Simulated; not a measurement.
Crystal: CuO (Tenorite).

```
Cu O
1.0
     2.34185   -1.71130    0.00000
     2.34185    1.71130    0.00000
    -0.85003    0.00000    5.05787
Cu O
2 2
Direct
  0.50000 0.00000 0.50000
  0.00000 0.50000 0.00000
  0.41840 0.58160 0.75000
  0.58160 0.41840 0.25000
```

| Item | Value |
| --- | --- |
| Program | unnamed code |
| Task | relaxation of cell and atoms |
| Functional | PBEsol |
| Dispersion | D3(BJ)-ATM |
| Potentials or basis | built-in PAW |
| Cutoff | 420 eV (not typed: the program's choice for these potentials) |
| k mesh | 10 × 10 × 5 |
| Occupations | fermi-dirac, width 0.05 eV |
| Spin | no spin polarisation |

At the start: volume 10.13 Å³/atom.

Question: Where does the relaxation end?

Answer: It ends after 26 steps and the volume is 10.47 Å³/atom (+3.4 %); space group P4_2/mmc (No. 131, to 0.05 Å).

Step by step:
```
step  energy change (eV)  largest force (eV/Å)  volume (Å³)
   1              0.0000                0.3619        40.54
   2             -0.0275                0.2816        40.14
   3             -0.0592                0.0146        39.81
   4             -0.0658                0.0156        40.23
   5             -0.0708                0.0018        41.04
   6             -0.0724                0.0065        41.07
   7             -0.0738                0.0002        41.03
   8             -0.0739                0.0003        41.01
   9             -0.0910                0.0018        41.01
  10             -0.0984                0.0508        41.10
  11             -0.0977                0.0036        41.89
  12             -0.1003                0.0079        41.65
  13             -0.1004                0.0027        41.65
  14             -0.1004                0.0005        41.64
  15             -0.1096                0.0014        41.64
  16             -0.1124                0.0010        41.81
  17             -0.1124                0.0016        41.85
  18             -0.1151                0.0025        41.85
  19             -0.1158                0.0026        41.87
  20             -0.1157                0.0001        41.89
  21             -0.1162                0.0001        41.89
  22             -0.1163                0.0001        41.90
  23             -0.1163                0.0003        41.90
  24             -0.1164                0.0002        41.90
  25             -0.1165                0.0000        41.90
  26             -0.1164                0.0000        41.90
```

Final structure:
```
Cu O
1.0
     2.02796   -2.02520    0.15723
     2.02796    2.02520    0.15723
    -0.39652    0.00000    5.07023
Cu O
2 2
Direct
  0.50000 0.00000 0.50000
  0.00000 0.50000 0.00000
  0.49981 0.50019 0.75000
  0.50019 0.49981 0.25000
```

Caveat: the plane-wave basis is chosen anew once the cell has moved, so the energies of steps on either side of that aren't comparable; the pressure holds a Pulay correction of +0.7 GPa for the finite cutoff; the run has no spin polarisation; pairwise dispersion overbinds metals, which lowers pressure and volume; the PAW data sets come from PBE, with cores solved anew for the run's functional, which leaves a small shift of forces and pressure.

Cost: the run behind this (4 atoms in its input) took 2.4 min of wall time on 2 threads of Arm Neoverse V2, with a peak memory of 0.43 GiB. Launch command: `dft run input.yaml --threads 2 --pin off --max-ram 5632MiB --backend cpu --events-out ev --progress --plain --runs-dir out`. The host was shared, so the time is rough. The program was a development build.
